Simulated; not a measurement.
**Response of InSb to small distortions**

```yaml
crystal:
  lattice:
    - [2.91900, 0.00000, 0.00000]
    - [0.00000, 5.61800, 0.00000]
    - [0.00000, 0.00000, 3.06600]
  atoms:
    - { symbol: In, position: [0.00000, 0.00000, 0.00000] }
    - { symbol: Sb, position: [0.00000, 0.50000, 0.75000] }
```

Atoms are numbered in the order listed.

The cell comes from COD entry 1540804, which wasn't checked; take it as a given geometry. Its inner coordinates are ideal values, not refined ones.

Spin–orbit coupling is left out, though it moves levels of the heavy atoms by tenths of an eV or more.

Computed with an electronic-structure code, DFT, PBE, all-electron LAPW, scalar-relativistic.

Settings: a Γ-centred 12×7×12 k mesh, Fermi–Dirac smearing of 0.05 eV, basis error target 1 meV/atom, no spin polarisation.

The unchanged cell is at 9.86 GPa.

In a metal, stresses and small energies carry noise from the k mesh.

x, y and z are the Cartesian axes of the cell as listed; fractional coordinates follow a strain, and an engineering shear is twice the off-diagonal strain component.

Question: With this change (z strained by -2 % at fixed volume), what becomes of the energy and stress and forces?

Answer: Energy change -14 meV/atom; stress change (xx, yy, zz, yz, xz, xy) -2.51, -0.68, 2.67, 0.00, 0.00, 0.00 GPa, compression positive; change of the force on Sb2 (0.000, 0.000, 0.074) eV/Å.

Question: With this change (equal xy, yz and zx engineering shear strains of +1.5 %), what becomes of the energy and stress and forces?

Answer: Energy change under 1 meV/atom; stress change (xx, yy, zz, yz, xz, xy) 0.02, 0.03, -0.03, -0.31, 0.30, -0.23 GPa, compression positive; change of the force on In1 (0.002, -0.063, -0.001) eV/Å.

Question: With this change (atom 1 (In) moved by (0.2000, 0.0000, 0.0000) Å), what becomes of the energy and stress and forces?

Answer: Energy change -1 meV/atom; stress change (xx, yy, zz, yz, xz, xy) 0.25, -0.28, -0.13, 0.00, 0.18, 0.00 GPa, compression positive; change of the force on In1 (0.022, 0.000, -0.011) eV/Å.

Time and hardware: 4 timed runs behind this (inputs of 2 atoms) took 72 s to 3.8 min of wall time each, on one thread (processor not recorded). The program was a development build.
